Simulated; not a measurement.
## Levels of theory for TiS₃ (P2_1/m)

All numbers come from a plane-wave code. No spin polarisation; the structure comes from an open crystallographic database, the properties from the calculation.

Structure: TiS₃ (from a published structure), at its r2SCAN+rVV10 minimum. It is monoclinic, P2_1/m (No. 11); conventional cell a = 4.996 Å, b = 3.403 Å, c = 8.817 Å, β = 97.4°, 18.58 Å³ an atom. Ti has 8 S at 2.46–2.66 Å; S has 1 S at 2.04 Å and 2 Ti at 2.48 Å; S has 4 Ti at 2.46–2.66 Å; S has 1 S at 2.04 Å and 2 Ti at 2.49 Å.

```cif
data_structure
_symmetry_space_group_name_H-M 'P2_1/m'
_symmetry_Int_Tables_number 11
_cell_length_a 4.9965
_cell_length_b 3.4031
_cell_length_c 8.8165
_cell_angle_alpha 90.000
_cell_angle_beta 97.444
_cell_angle_gamma 90.000
_cell_volume 148.65
loop_
_atom_site_label
_atom_site_type_symbol
_atom_site_symmetry_multiplicity
_atom_site_Wyckoff_symbol
_atom_site_fract_x
_atom_site_fract_y
_atom_site_fract_z
_atom_site_occupancy
Ti1 Ti 2 e 0.28453 0.25000 0.15238 1
S1 S 2 e 0.47066 0.25000 0.67798 1
S2 S 2 e 0.76186 0.25000 0.05008 1
S3 S 2 e 0.87726 0.25000 0.67468 1
```

On this one geometry the levels give:
```csv
level,k mesh,gap (eV),kind,edges,least direct gap (eV),rough cost
LDA,6×8×4,0.14,indirect,Γ → B,0.16,50 core-seconds
PBE,6×8×4,0.24,indirect,Γ → B,0.26,70 core-seconds
r2SCAN,6×8×4,0.50,indirect,Γ → B,0.51,110 core-seconds
HSE06,4×4×2,1.08,indirect,Γ → B,1.11,10 core-minutes
PBE0,4×4×2,1.78,indirect,Γ → B,1.81,10 core-minutes
Hartree-Fock,4×4×2,7.35,indirect,Γ → B,7.39,13 core-minutes
```
PBE: smearing of 0.02 eV; the others have fixed occupations.
Wave cutoffs: 420 eV, 500 eV (r2SCAN).
Costs come from shared machines and give only the order; PBE's includes the band path. The runs had 4 threads of Arm Neoverse N1 (shared host).

With HSE06 the valence top lies at Γ and the conduction bottom at B, 1.08 eV higher; the smallest vertical gap, at B, is 1.11 eV.

r2SCAN covers 30 % of the step from PBE to HSE06, while HSE06 needs about 5 times r2SCAN's cost (on a coarser mesh). Direct and least gap lie within 0.04 eV at some levels, so the kind of gap isn't settled.

The meshes of the hybrids are coarse, so their gaps aren't converged to the digits shown.
